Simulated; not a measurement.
MnAu:

```
Au Mn
1.0
     3.20776    0.00000    0.00000
     0.00000    3.20776    0.00000
     0.00000    0.00000    3.20776
Au Mn
1 1
Direct
  0.00000 0.00000 0.00000
  0.50000 0.50000 0.50000
```

The cell comes from a database or a generator and needn't be the stable form of this composition.

Base run:

- Program: an electronic-structure code
- Functional: PBEsol
- Potentials or basis: all-electron LAPW, scalar-relativistic
- Cutoff: 252 eV (chosen from the basis error)
- Basis error allowed: 0.001 eV/atom
- k mesh: 8 × 8 × 8
- Occupations: fermi-dirac, width 0.05 eV
- Spin: collinear spin, ferromagnetic start
- Starting moments: [0.0, 4.0] μB
- Hubbard terms: Au d U = 2 eV, Mn d U = 2 eV

Its results: band gap on the k mesh none (metal or under the smearing width); pressure 0.9 GPa; net moment 4.43 μB per cell; site moments Au +0.05; Mn +4.30 μB.

**Question.** After a change of settings the same cell gave: band gap on the k mesh none (metal or under the smearing width); pressure 11.1 GPa; net moment 4.77 μB per cell; site moments Au +0.02; Mn +4.63 μB. Which change was it?
A. hubbard terms from Au d U = 2 eV, Mn d U = 2 eV to Au d U = 4 eV, Mn d U = 4 eV
B. hubbard terms from Au d U = 2 eV, Mn d U = 2 eV to Au d U = 6 eV, Mn d U = 6 eV
C. hubbard terms from Au d U = 2 eV, Mn d U = 2 eV to none

**Answer.** B.

Caveats: the magnetic state may not be the lowest; U is the effective U less J, on atomic orbitals that reach past the spheres; the U is typed as a test and isn't derived for this compound.

Timing: 5 timed runs behind this (inputs of 2 atoms) took 18 to 24 s of wall time each (median 24 s), on 2 threads of Arm Neoverse V1. Launch command: `dft run input.yaml --threads 2 --pin off --max-ram 6144MiB --backend cpu --events-out ev --progress --plain --runs-dir out`. The hosts were shared, and the program was a development build.
